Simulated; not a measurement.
A plane-wave DFT run (scalar-relativistic PAW potentials unless the input names others): input and command.

```yaml
crystal:
  lattice:
    - [3.5164864519, 0.0, 0.0]
    - [-1.7582432259, 3.0453665994, 0.0]
    - [0.0, 0.0, 6.2337730851]
  atoms:
    - { symbol: ZRx, position: [0.0, 0.0, 0.0] }
    - { symbol: S, position: [0.3333333333, 0.6666666667, 0.2492] }
    - { symbol: S, position: [0.6666666667, 0.3333333333, 0.7508] }
basis:
  ecutwfc: 420
kpoints:
  mp_grid: { grid: [12, 12, 6] }
hamiltonian:
  xc: pbe
  dispersion: d3bj
scf:
  occupations: { method: gaussian, width: 0.05 }
  max_iter: 50
output:
  forces: true
  eigenvalues: true
  stress: true
```

```bash
dft run input.yaml --threads 1 --pin off --max-ram 2560MiB --backend cpu --events-out ev --progress --plain --runs-dir out
```

What is wrong with this input?

The program refuses it, because of an unknown element (crystal.atoms[0].symbol: "Zr" → "ZRx"). With the sound run's settings it is accepted.

Abridged log:
```
Error: YAML parse error: error: line 7 column 17: `ZRx` is not an element symbol (H … Og, case-exact)
 --> <input>:7:17
  |
5 |     - [0.0, 0.0, 6.2337730851]
6 |   atoms:
7 |     - { symbol: ZRx, position: [0.0, 0.0, 0.0] }
  |                 ^ `ZRx` is not an element symbol (H … Og, case-exact)
8 |     - { symbol: S, position: [0.3333333333, 0.6666666667, 0.2492] }
9 |     - { symbol: S, position: [0.6666666667, 0.3333333333, 0.7508] }
  |
```